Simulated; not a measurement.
# WC: surface energy from slabs of several thicknesses

WC, P-6m2, a = 2.922 Å, c = 2.847 Å. The program: PBE, PAW, 420 eV, Γ-centred 12×12×1 mesh on 8 atoms, Gaussian smearing 0.10 eV; no spin polarisation. Slabs of the (001) face as cut, not relaxed, W on top and C below, area A = 7.393 Å², with a dipole correction (the mesh named is the slab's). y is the slab's energy less N times the energy per atom of a separate bulk run.

```
atoms N  thickness (Å) y (eV)
      2            1.4   4.882
      8           10.0   5.363
     12           15.7       ?
```

**Question.** Fit y = y0 + sN to the other rows, say what y0 and s mean, give the surface energy, and predict the missing y.

**Answer.** Two rows fix the line. y = 4.722 + 0.08017 N eV. The slope s = 80.2 meV per atom is what an added atom costs in the slab over the separate bulk run; it vanishes where both describe the same bulk and the faces no longer feel each other. The intercept gives γ = y0/(2A) = 4.722 × 16.02/(2 × 7.393) = 5.12 J/m², the mean of both faces, while y/(2A) row by row runs from 5.290 to 5.811 J/m². At N = 12 the line gives 5.684 eV. The run gave 5.365 eV, so the fit is 0.319 eV too high, 66 % of the span of the series, against an rms of 0.0004 eV on the fitted rows. The row lies outside the fitted range. The faces still feel each other at these thicknesses, and in a metal the confined states add a part that swings with thickness. Between the two thickest slabs the slope is 0.5 meV per atom, so the fitted slope comes from the thinnest slab (1.4 Å), whose faces still feel each other, and y/(2A) of the thicker ones is the better γ.

Spin–orbit coupling is left out, which can shift energies with elements as heavy as these.

Wall times: PBE cell relaxation (2 atoms), 32 s on one thread of Intel Xeon Platinum 8259CL (Skylake/Cascade Lake); PBE single point (3 runs, 2 to 12 atoms), 5.7 to 77 s each on one thread of Intel Xeon at 2.5 GHz (Skylake/Cascade Lake). Launch command: `dft run input.yaml --threads 1 --pin off --max-ram 2560MiB --backend cpu --events-out ev --progress --plain --runs-dir out`. Each time covers all that its run computed. The hosts were shared, so the times are rough. The program was a development build.
